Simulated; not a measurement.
PbO (Litharge):

```
CELL_PARAMETERS angstrom
3.99000 0.00000 0.00000
0.00000 3.99000 0.00000
0.00000 0.00000 5.01000
ATOMIC_POSITIONS crystal
Pb 0.50000 0.00000 0.76000
Pb 0.00000 0.50000 0.24000
O 0.50000 0.50000 0.00000
O 0.00000 0.00000 0.00000
```

Base run:

- Program: an electronic-structure code
- Functional: PBE0
- Potentials or basis: built-in PAW
- Cutoff: 420 eV (not typed: the program's choice for these potentials)
- k mesh: 4 × 4 × 3
- Occupations: fermi-dirac, width 0.05 eV
- Spin: no spin polarisation

Its results: band gap on the k mesh 2.46 eV, indirect (least direct gap 3.91 eV); pressure -0.9 GPa; largest force 0.651 eV/Å.

Q: The run is repeated on the same cell with these changes: functional from PBE0 to r2SCANh; cutoff from 420 eV (not typed: the program's choice for these potentials) to 500 eV (not typed: the program's choice for these potentials). What comes out?

A: Band gap on the k mesh 1.95 eV, indirect (least direct gap 3.19 eV); pressure -1.3 GPa; largest force 0.586 eV/Å.

Caveats: spin-orbit coupling is left out, which as a rule narrows the gap of such compounds by several tenths of an eV; the PAW data sets come from PBE, with cores solved anew for the run's functional, which leaves a small shift of forces and pressure; the thresholds are loose for stress.

Wall time of the runs with 4 atoms in the input: PBE0 band structure, 8.9 min; r2SCANh band structure, 10 min. They ran on 2 threads of Intel Xeon at 2.5 GHz (Skylake/Cascade Lake). Each time covers all that its run computed. The hosts were shared, so the times are rough. The program was a development build.
